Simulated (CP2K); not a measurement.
The system is ZrSeS.

```xyz
3
Lattice="3.7500 0.0000 0.0000 -1.8750 3.2476 0.0000 0.0000 0.0000 6.2348" Properties=species:S:1:pos:R:3 pbc="T T T"
Zr    0.0000    0.0000    0.0780
Se    1.8750    1.0825    4.6972
S     0.0000    2.1651    1.4596
```

The cell comes from a database or a generator and needn't be the stable form of this composition.

Base run:

```yaml
Program: CP2K 2026.2
Functional: TASK
Potentials_or_basis: POTENTIAL_UZH Zr GTH-SCAN-q12, Se GTH-SCAN-q6, S GTH-SCAN-q6; TZVP-MOLOPT-SCAN-GTH basis
Density_cutoff: 9524 eV
k_mesh: 8 × 8 × 5
Occupations: fermi-dirac, width 0.05 eV
Spin: no spin polarisation
```

Its results: band gap on the k mesh 1.46 eV, indirect (least direct gap 1.99 eV); pressure 5.3 GPa; largest force 0.173 eV/Å.

Question: The run is repeated on the same cell with these changes: functional from TASK to SCAN. What comes out?

Answer: Band gap on the k mesh 1.05 eV, indirect (least direct gap 1.62 eV); pressure -0.3 GPa; largest force 0.051 eV/Å.

Caveats: the basis of atomic orbitals isn't converged, which shifts pressures, moduli and gaps; the potentials were made for another functional, which shifts forces and pressure (some runs).

Not every run made on this cell is shown here.

Wall time of the runs with 3 atoms in the input: SCAN band structure, 1.9 min; TASK band structure, 2.1 min. They ran on one thread of Arm Neoverse V2. Launch command: `OMP_NUM_THREADS=1 cp2k.psmp -i zrses_bands.inp -o zrses_bands.out`. Each time covers all that its run computed. The hosts were shared, so the times are rough.
